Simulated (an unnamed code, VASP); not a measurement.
**One calculation of PtSe2 (Sudovikovite), two programs**

```
Se Pt
1.0
     3.70690    0.00000    0.00000
    -1.85345    3.21027    0.00000
     0.00000    0.00000   31.12150
Se Pt
2 1
Direct
  0.66667 0.33333 0.45743
  0.33333 0.66667 0.54257
  0.00000 0.00000 0.50000
```

Alike in both runs: functional PBE; dispersion D3(BJ); k mesh 9 × 9 × 1; occupations gaussian, width 0.02 eV; no spin polarisation.

The unnamed code relaxed the structure, and its values are those at the end. VASP's run is a single point on that final structure, the one shown.

```csv
,VASP,unnamed code
version,VASP 6.6.1,unnamed code
potentials or method,"VASP PAW PBE potentials, release 64 (Se, Pt)","scalar-relativistic, plane waves, PAW"
plane-wave cutoff (eV),520,420
valence electrons in the cell,22,50
```

The unnamed code gave:

* gap on the k mesh at the Fermi level (eV): 1.36
* least direct gap on the mesh (eV): 1.59

Problem. Estimate VASP's values.

Solution. gap on the k mesh at the Fermi level (eV): 1.35; least direct gap on the mesh (eV): 1.58.

The functional is the same, so the differences come from potentials, cutoffs and numerics. The two sets of potentials don't hold the same shells in valence.

Caveats: spin-orbit coupling is left out, which moves the levels of the heavy elements. PBE gaps usually lie below the measured ones, often by a third to a half.
